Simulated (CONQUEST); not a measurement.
**GaN under changes of volume**

One of the cells (11.444 Å³/atom); the others are scaled copies at fixed shape and fractional positions:

```xyz
4
Lattice="3.1869 0.0000 0.0000 0.0000 3.1869 0.0000 0.0000 0.0000 4.5070" Properties=species:S:1:pos:R:3 pbc="T T T"
Ga    0.0000    0.0000    0.0000
Ga    1.5935    1.5935    2.2535
N     0.0000    1.5935    3.3803
N     1.5935    0.0000    1.1268
```

The cell is a database's computed one.

| Property | Result |
| --- | --- |
| Program | CONQUEST 1.3 |
| Functional | PBE |
| Potentials or basis | PseudoDojo NC PBE, DZ, grid of 36 × 36 × 48 points |
| k mesh | 8 × 8 × 6 |
| Occupations | fermi-dirac, width 0.05 eV |
| Spin | no spin polarisation |

| volume (Å³/atom) | energy over the lowest point (meV/atom) | pressure (GPa) | gap on the mesh (eV) |
| --- | --- | --- | --- |
| 10.757 | 92.25 | 25.0 | 2.25 |
| 10.986 | 59.91 | 19.8 | 2.10 |
| 11.215 | 35.97 | 13.5 | 1.95 |
| 11.444 | 19.21 | 9.8 | 1.81 |
| 11.673 | ? | ? | ? |
| 12.131 | 0.00 | -0.8 | 1.40 |

Task: What does the run at 11.673 Å³/atom give?

Result: Energy over the lowest point 7.74 meV/atom; pressure 6.2 GPa; gap on the mesh 1.67 eV.

Worked out: A Birch-Murnaghan fit of order 3 (a polynomial in V^(-2/3)) to the other rows has its minimum at 12.16 Å³/atom, just outside them, with B0 = V·E''(V) = 114 GPa (rough, since the energies scatter). It gives 8.26 meV/atom at 11.673 Å³/atom, against the run's 7.74, and -dE/dV = 5.8 GPa, against 6.2. A straight line through the other rows of the gap, of slope -7.07 eV per unit of ln V, gives 1.67 eV, against the run's 1.67.

Energies are extrapolated to zero smearing.

Caveats: the atomic basis is small; the basis of atomic orbitals isn't converged, which shifts pressures, moduli and gaps; the run breaks the cell's symmetry a little (some runs).

A mesh can miss the band edges. Spin-orbit coupling on Ga is left out.

Time and hardware: 6 timed runs behind this (PBE equation of state) took 55 to 67 s of wall time each (median 60 s), on one thread of Intel Xeon 6975P-C (Granite Rapids). Launch command: `Conquest`. The hosts were shared with other jobs, which can slow a run.
